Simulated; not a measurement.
YAs, space group Fm-3m, an equation of state with a fit

With the program through its Python package.

Typed at the interpreter:
```pycon
>>> import dft as az
>>> from ase.eos import EquationOfState
>>> from ase.units import GPa
>>> import numpy as np
>>> SMEARING = "fermi_dirac"
>>> SIGMA = 0.1
>>> XC = "lda"
>>> CUTOFF_EV = 500
>>> KGRID = (7, 7, 7)
>>> vectors0 = np.array([
...     [0.0, 2.905, 2.905],
...     [2.905, 0.0, 2.905],
...     [2.905, 2.905, 0.0],
... ])
>>> sites = [
...     ("Y", (0.5, 0.5, 0.5)),
...     ("As", (0.0, 0.0, 0.0)),
... ]
>>> def on_lattice(cell):
...     crystal = az.Crystal(lattice=az.Lattice.of(cell))
...     for symbol, position in sites:
...         crystal = crystal.atom(symbol, position)
...     return crystal
...
>>> # uniform scaling of the cell
>>> volumes, energies, pressures = [], [], []
>>> for scale in np.linspace(0.9, 1.1, 9):
...     cell = vectors0 * scale ** (1 / 3)
...     calculation = (
...         on_lattice(cell).calculation()
...         .pseudopotentials("paw")
...         .occupations(SMEARING, width=SIGMA)
...         .functional(XC)
...         .basis(CUTOFF_EV)
...         .kpoints(*KGRID)
...         .stress()
...     )
...     summary = calculation.run().report
...     volumes.append(abs(np.linalg.det(cell)) / len(sites))
...     energies.append(summary["free_energy_ev"] / len(sites))
...     pressures.append(np.trace(summary["stress_gpa"]) / 3)
...     print(f"V = {volumes[-1]:8.4f} A^3/atom  F = {energies[-1]:.5f} eV/atom  P = {pressures[-1]:8.3f} GPa")
...
V =  22.0638 A^3/atom  F = -4261.23132 eV/atom  P =    4.511 GPa
V =  22.6767 A^3/atom  F = -4261.24321 eV/atom  P =    1.769 GPa
V =  23.2896 A^3/atom  F = -4261.24528 eV/atom  P =   -0.635 GPa
V =  23.9025 A^3/atom  F = -4261.23874 eV/atom  P =   -2.742 GPa
V =  24.5154 A^3/atom  F = -4261.22464 eV/atom  P =   -4.589 GPa
V =  25.1283 A^3/atom  F = -4261.20392 eV/atom  P =   -6.205 GPa
V =  25.7411 A^3/atom  F = -4261.17742 eV/atom  P =   -7.619 GPa
V =  26.3540 A^3/atom  F = -4261.14586 eV/atom  P =   -8.854 GPa
V =  26.9669 A^3/atom  F = -4261.10989 eV/atom  P =   -9.931 GPa
>>> eos = EquationOfState(volumes, energies, eos="murnaghan")
>>> v0, e0, bulk = eos.fit()
>>> print(f"V0 = {v0:.4f} A^3/atom, E0 = {e0:.5f} eV/atom, B = {bulk / GPa:.1f} GPa")
V0 = 23.1169 A^3/atom, E0 = -4261.24565 eV/atom, B = 88.3 GPa
```

A third-order Birch-Murnaghan fit through the 9 points (the script's own form differs a little) has its minimum at 23.12 Å³ an atom, 5.7 % below the typed cell, with a bulk modulus of 88 GPa and dB/dP = 4.0. From that minimum the energy rises by 14.3 meV an atom on the compressed side and 135.7 meV on the expanded side. The window is off centre, so dB/dP is rough.

Caveats:
- Total energies depend on the potentials; only differences at equal settings carry meaning.
- For a metal this k-point mesh is coarse: on a finer one energies can move by several to tens of meV an atom and pressures by half a GPa or more, differences at one mesh by less.
- Of the deposited cell: the entry's cell lengths or inner coordinates differ somewhat from later room-temperature determinations.
- Pressure is positive in compression.
- The structure is a deposited one; some such entries were measured under pressure or heat, so a shift against it needn't be the functional's error alone.
- The whole script took 12 s on 1 thread of Arm Neoverse V1, on a shared host, peak memory 0.4 GiB.

(Lines on the test bed's own set-up are left out of the output.)
